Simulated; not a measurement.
## Electric field gradients in K2SnH6O6

The cell is a Materials Project structure (computed, not necessarily an observed phase), atoms as given.

Space group R-3:H (No. 148); a = 6.6802, c = 12.6936 Å, γ = 120.00°.

| site | Wyckoff | site symmetry | x | y | z |
| --- | --- | --- | --- | --- | --- |
| K | 6c | 3. | 0.0000 | 0.0000 | 0.2908 |
| Sn | 3a | -3. | 0.0000 | 0.0000 | 0.0000 |
| H | 18f | 1 | 0.3399 | 0.2295 | 0.4710 |
| O | 18f | 1 | 0.3743 | 0.1278 | 0.4272 |

One atom of each set is listed; the run and its k-mesh use a cell of 15 atoms with edges of 5.73, 5.73, 5.73 Å.

Level of theory: DFT, r2SCAN, plane waves and PAW, scalar-relativistic, 500 eV cutoff, Γ-centred 4×4×4 k-points, Fermi–Dirac smearing 0.02 eV.

Conventions: |V_zz| ≥ |V_yy| ≥ |V_xx|, η = (V_xx − V_yy)/V_zz, C_Q = eQV_zz/h.

K-41: I = 3/2, Q = 73.40 mb; 2H: I = 1, Q = 2.858 mb; O-17: I = 5/2, Q = -25.58 mb. Quadrupole moments are those of Pyykkö's year-2017 table.

```
site  atoms                                                            first shell  V_zz (10²¹ V/m²)     η  C_Q (MHz)
   K      2                                                     9 O at 2.80–3.04 Å             -0.70  0.00      -1.24
  Sn      1                                                          6 O at 2.11 Å             -2.10  0.00          –
   H      6                                      1 O at 0.99 Å; also 1 O at 1.90 Å              3.30  0.04      0.228
   O      6  1 H at 0.99 Å, 1 Sn at 2.11 Å; also 1 H at 1.90 Å, 3 K at 2.80–3.04 Å             10.80  0.90      -6.68
```

An axis of threefold or higher order runs through K and Sn, so V_zz lies along it and η is zero. At H V_zz points along its bond to O (within 1°).

Sn has no stable isotope with a ground-state quadrupole moment in the table, so no C_Q is given.

The largest force is 0.5 eV/Å, so the atoms aren't at the calculated equilibrium and relaxing them would move these values. Without spin–orbit coupling (the program notes it for Sn) the gradients can shift by some per cent, and by up to a factor of two, as the program warns. With these PAW files V_zz is typically within 2 to 3 % of all-electron values, but misses above 10 % occur on Sn.

Timing: the run behind this (15 atoms in its input) took 17 s of wall time on one thread of Intel Xeon Platinum 8488C (Sapphire Rapids). The command was `dft run input.yaml --threads 1 --pin off --max-ram 2560MiB --backend cpu --events-out ev --progress --plain --runs-dir out`. The host was shared with other jobs. The program was a development build.
